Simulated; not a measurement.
YAu: a faulty run and its cure

The input below was meant for crystalline YAu, with PBE, plane waves and PAW.

```yaml
crystal:
  lattice:
    - [3.559, 0.0, 0.0]
    - [0.0, 3.559, 0.0]
    - [0.0, 0.0, 3.559]
  atoms:
    - { symbol: "Y", position: [0.5, 0.5, 0.5] }
    - { symbol: Au, position: [0.0, 0.0, 0.0] }
basis:
  ecutwfc: 420
kpoints:
  mp_grid: { grid: [12, 12, 12] }
hamiltonian:
  xc: pbe
scf:
  occupations: { method: gaussian, width: 0.1 }
  max_iter: 12
  convergence: { dr2_threshold: "1e-19 eV" }
output:
  forces: true
  stress: true
  eigenvalues: true
```

From the log (HF is the Harris–Foulkes energy, dr2 the density residual in eV):

```text
Pseudopotential: Y, paw, valence charge 11, recommended cutoff 420 eV (normal)
Pseudopotential: Au, paw, valence charge 19, recommended cutoff 420 eV (normal)
Crystal: 2 atoms, lattice volume = 45.080 Å³
Basis set: ecut = 420 eV, 895 PW (Γ), exchange–correlation on 48×48×48 points (8 copies of the dense FFT grid, shifted against one another)
Bands: 19, of which v1, the nominal top of the filled ones, is band 15 counted from 1 (14 counted from 0)
Symmetry: 48 space group operations
Space group: Pm-3m (ITA 221), of the structure as read, at distance tolerance 3.6e-5 Å
k-points: 84 of 1728
Initial density: superposition of atomic densities, corrected by the library's trained network
SCF iter   1: HF=-16999.736460 eV  Δρ=1.73e-3  dr2=1.49e-3
SCF iter   2: HF=-16999.737815 eV  Δρ=1.02e-3  dr2=5.92e-4
SCF iter   3: HF=-16999.737696 eV  Δρ=2.66e-4  dr2=3.99e-5
SCF iter   4: HF=-16999.737660 eV  Δρ=6.29e-5  dr2=9.82e-7
   ...
SCF iter  10: HF=-16999.737653 eV  Δρ=2.60e-9  dr2=3.20e-15
SCF iter  11: HF=-16999.737653 eV  Δρ=6.15e-10  dr2=1.32e-16
SCF iter  12: HF=-16999.737653 eV  Δρ=1.27e-10  dr2=8.33e-18
Error: did not converge after 12 iterations: dr2 = 8.33e-18 (threshold 1.00e-19), under the density mixer `msr1`, which `scf.mixing.algorithm: auto` chose by the deck's other keys (type `scf.mixing.algorithm: msr1` to keep it); raise `scf.max_iter`, which need not help a stalled SCF …
```

Problem. What is the cause?
A. Plain mixing at a large step in a long cell
B. An SCF threshold too tight for the iterations allowed
C. Fixed occupations on a metal
D. A key that the program doesn't know
E. A Hubbard U on a species that isn't in the cell

Solution. B. The residual can't fall so far within the iterations allowed. The cure is the default threshold.

Fix:

```diff
 scf:
-  max_iter: 12
-  convergence: { dr2_threshold: "1e-19 eV" }
```

With the mended input the run converges and gives a pressure of 3.59 GPa, no gap.

Run times: of two timed runs behind this (inputs of 2 atoms; 1 unconverged or failed), the shorter lasted 2 s of wall time and the longer 2.2 s, on 2 threads (processor not recorded). The program was a development build.
